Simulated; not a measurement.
Start of a relaxation, SiF3 put at a hollow Ti-O-Ti site (TiO₂, I4_1/amd (No. 141), (1 1 0) face):

```xyz
19
Lattice="5.3562 0.0000 0.0000 -2.6781 4.7856 0.0000 0.0000 0.0000 24.9034" Properties=species:S:1:pos:R:3 pbc="T T T"
Ti    2.6781    0.0000    8.5000
O     0.0000    2.7938    8.5000
O     2.6781    1.9918    8.5000
Ti   -1.3390    2.3928    9.8390
O     4.0171    0.4010    9.8390
O    -1.3390    4.3846    9.8390
Ti    0.0000    0.0000   11.1571
O     2.6885    2.8326   11.2706
O    -0.0104    1.9530   11.2706
Ti    1.3390    2.3928   12.7609
O     1.3015    0.3227   12.5364
O     1.3765    4.4629   12.5364
Ti    2.6781    0.0000   13.6315
O     0.1027    2.9842   14.0446
O     2.5754    1.8014   14.0446
Si    2.6438    3.7909   14.8846
F     1.4944    2.8216   15.4318
F     4.0579    3.2801   15.4318
F     2.3792    5.2709   15.4318
```

These are results of DFT PBE+D3(BJ), scalar-relativistic, plane waves, PAW, not measurements. Plane waves to 420 eV, a k mesh through Γ of 6×6×1 on the computed 19-atom cell and Gaussian smearing (0.05 eV); collinear spin. The cell repeats along c with a dipole correction in the vacuum.

Atoms 1, 2, 3, 4, 5, 6 (counted from 1) are held. The cell is fixed. Force threshold 0.03 eV/Å.

| step | E − E_final (eV) | largest force (eV/Å) |
| --- | --- | --- |
| 1 | 6.543 | 5.911 |
| 2 | 4.687 | 2.877 |
| 3 | 3.657 | 2.100 |
| 4 | 2.905 | 2.278 |
| 5 | 1.793 | 2.559 |
| 6 | 1.102 | 5.554 |
| 7 | 0.462 | 1.407 |
| 8 | 0.206 | 0.414 |
| 9 | 0.102 | 0.302 |
| 10 | 0.041 | 0.197 |
| 11 | 0.015 | 0.157 |
| 12 | 0.011 | 0.284 |
| 13 | 0.002 | 0.115 |
| 14 | 0.001 | 0.067 |
| 15 | 0.001 | 0.038 |
| 16 | 0.000 | 0.026 |
| 17 | 0.000 | 0.019 |

Q: What is the final structure?

A:
```
CELL_PARAMETERS angstrom
5.35615 0.00000 0.00000
-2.67808 4.78560 0.00000
0.00000 0.00000 24.90338
ATOMIC_POSITIONS crystal
Ti 0.50000 0.00000 0.34132
O 0.29189 0.58379 0.34132
O 0.70811 0.41621 0.34132
Ti 0.00000 0.50000 0.39509
O 0.79189 0.08379 0.39509
O 0.20811 0.91621 0.39509
Ti 0.99967 0.99146 0.44653
O 0.80357 0.59279 0.45729
O 0.21485 0.42230 0.45202
Ti 0.47570 0.50405 0.50360
O 0.30605 0.09605 0.50600
O 0.73294 0.94504 0.50669
Ti 0.50365 0.98925 0.55202
O 0.29238 0.61926 0.55795
O 0.64887 0.37530 0.58380
Si 0.72555 0.56986 0.63574
F 0.48652 0.44444 0.68065
F 0.02137 0.63882 0.66265
F 0.77007 0.87814 0.62150
```

The end is the local minimum or symmetric point that this start leads to. The slab is only 5.4 Å thick, so the energy isn't converged with thickness.

Cost: 1 run of about 2.8 core-hours, on Arm Neoverse V2 (shared hosts).